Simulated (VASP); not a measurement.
A run of VASP 6.6.1 is set up as follows.

INCAR

```
PREC = Accurate
ENCUT = 900
EDIFF = 1E-8
ISMEAR = -1
SIGMA = 0.05
LREAL = F
LASPH = T
NELM = 100
ALGO = Normal
ISIF = 2
LWAVE = F
LCHARG = F
ISPIN = 2
MAGMOM = 0 4
LORBIT = 11
LMAXMIX = 4
NBANDS = 23
ADDGRID = F
```

File KPOINTS:

```
regular mesh
0
Gamma
  18 18 18
```

File POSCAR:

```
MnAu
1.0
    3.2077580700      0.0000000000      0.0000000000
    0.0000000000      3.2077580700      0.0000000000
    0.0000000000      0.0000000000      3.2077580700
Au Mn
1 1
Direct
    0.0000000000      0.0000000000      0.0000000000
    0.5000000000      0.5000000000      0.5000000000
```

Potentials or basis: VASP PAW LDA potentials, release 64 (Au, Mn_pv).

The run is started by

```sh
$ cat potpaw_LDA.64/Au/POTCAR potpaw_LDA.64/Mn_pv/POTCAR > POTCAR
$ mpirun -np 1 vasp_std > vasp.out
```

**Question.** What does it give for the net moment?

**Answer.** 4.00 μB per cell.

**Question.** Predict the site moments.

**Answer.** Au +0.08; Mn +3.75 μB.

**Question.** Estimate the band gap on the k mesh.

**Answer.** None (metal or under the smearing width).

**Question.** What does it give for the pressure?

**Answer.** -11.4 GPa.

The run has no spin-orbit coupling, so splittings on Au are missing.

Run time: the LDA single point behind this (2 atoms in its input) took 6.4 min of wall time on one MPI rank of Intel Xeon Platinum 8259CL (Skylake/Cascade Lake). The host was shared with other jobs, which can slow a run.
